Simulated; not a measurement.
# Band transport in TiAl2

Computed with DFT PBE, scalar-relativistic, plane waves, PAW. Settings: 420 eV plane-wave cutoff, Γ-centred 10×10×10 mesh, Fermi-Dirac smearing of 0.15 eV. No spin polarisation.

Relaxed structure:
```
CELL_PARAMETERS angstrom
1.96961 -6.08092 0.00000
1.96961 6.08092 0.00000
0.00000 0.00000 4.00393
ATOMIC_POSITIONS crystal
Ti 0.65610 0.34390 0.00000
Ti 0.34390 0.65610 0.00000
Al 0.00000 0.00000 0.00000
Al 0.82710 0.17290 0.50000
Al 0.17290 0.82710 0.50000
Al 0.50000 0.50000 0.50000
```

In a metal these results depend on the k mesh and the smearing.

Constant relaxation time and rigid bands. The levels are interpolated over the whole zone and filled by a Fermi function at the stated temperature, with the chemical potential set by the electron count. Seebeck coefficients of a few μV/K are small differences and uncertain even in sign.

(1) Give the Drude plasma energies, the density of states at the chemical potential and σ/τ at 300 K.

(2) And the Seebeck coefficient (μV/K)?

Results:

(1)
```json
{
 "Plasma energy xx, yy, zz": "3.87, 3.24, 2.92 eV",
 "Density of states (thermally broadened)": "2.52 states/eV/cell",
 "Conductivity over τ, xx, yy, zz": "3.1, 2.1, 1.7 ×10²⁰ (Ω·m·s)⁻¹"
}
```

(2)
| T (K) | Sxx | Syy | Szz |
| --- | --- | --- | --- |
| 300 | -1.2 | -8.8 | -4.2 |
| 600 | 1.6 | -13.6 | -5.6 |
| 900 | 4.0 | -17.1 | -8.1 |

Cost: 1 run of about 15 core-minutes, on Intel Xeon Platinum 8488C (Sapphire Rapids) (shared hosts).